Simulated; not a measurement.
**SnO2: C on a Sn site**

Level of theory: PBEsol, no spin polarisation, scalar-relativistic; plane waves to 420 eV (PAW set soft_2), k-mesh 3×3×3.

The relaxed host crystal (Kohn–Sham gap 0.92 eV):

```cif
data_structure
_symmetry_space_group_name_H-M 'P 1'
_symmetry_Int_Tables_number 1
_cell_length_a 4.7684
_cell_length_b 4.7684
_cell_length_c 3.2124
_cell_angle_alpha 90.000
_cell_angle_beta 90.000
_cell_angle_gamma 90.000
_cell_volume 73.04
loop_
_atom_site_label
_atom_site_type_symbol
_atom_site_fract_x
_atom_site_fract_y
_atom_site_fract_z
_atom_site_occupancy
Sn1 Sn 0.50000 0.50000 0.50000 1
Sn2 Sn 0.00000 0.00000 0.00000 1
O1 O 0.19375 0.80625 0.50000 1
O2 O 0.80625 0.19375 0.50000 1
O3 O 0.30625 0.30625 0.00000 1
O4 O 0.69375 0.69375 0.00000 1
```

Supercell of 24 atoms, rows of the matrix [[-1,1,0],[-1,-1,0],[1,0,2]] times the cell vectors; C on a Sn site at (0.500, 0.500, 0.500) in fractions of the cell above. Atoms are relaxed at the host's cell. The cell loses 1 of its 8 Sn, so this is a heavily doped crystal.

Distances from the C atom (Å), by shell of the perfect crystal:

| shell | perfect crystal | relaxed, charge 0 |
| --- | --- | --- |
| 6 O | 2.07 | 1.80 (1.69 to 2.01) |

| charge | gap of the cell on the mesh (eV) | carriers |
| --- | --- | --- |
| 0 | 0.10 | in a band of the host or near its edge |

On this mesh the host's own supercell has a gap of 0.92 eV.

At charge 0 a carrier lies in a band of the host or at its edge (levels aligned by the semicore states), so it isn't shown to be bound to the defect (semilocal functionals spread carriers too far and can miss a bound one), and no level is taken from that state.

No formation energy is given, since the neutral cell holds a carrier in a band.

Caveats: semilocal functionals make gaps too small, which shifts levels too; small supercell, so energies and levels can be off by tenths of an eV; the atoms kept the symmetry of the start, so a distorted state could lie lower; C is far smaller than the atom it replaces and is held at the site's centre by symmetry, which is probably a saddle, so distances and energy may not be the defect's.

Run times: 4 of the runs behind this (inputs of 6 to 24 atoms) took 1.8 to 29 s of wall time each, on 8 threads of Arm Neoverse V2. Among them: PBEsol single point (24 atoms), 1.8 s; PBEsol cell relaxation (6 atoms), 4.1 s; PBEsol relaxation (24 atoms), 29 s. Launch command: `dft run input.yaml --threads 8 --pin off --max-ram 16384MiB --backend cpu --events-out ev --progress --plain --runs-dir out`. Each time covers all that its run computed. The machines were shared with other jobs. The program was a development build.
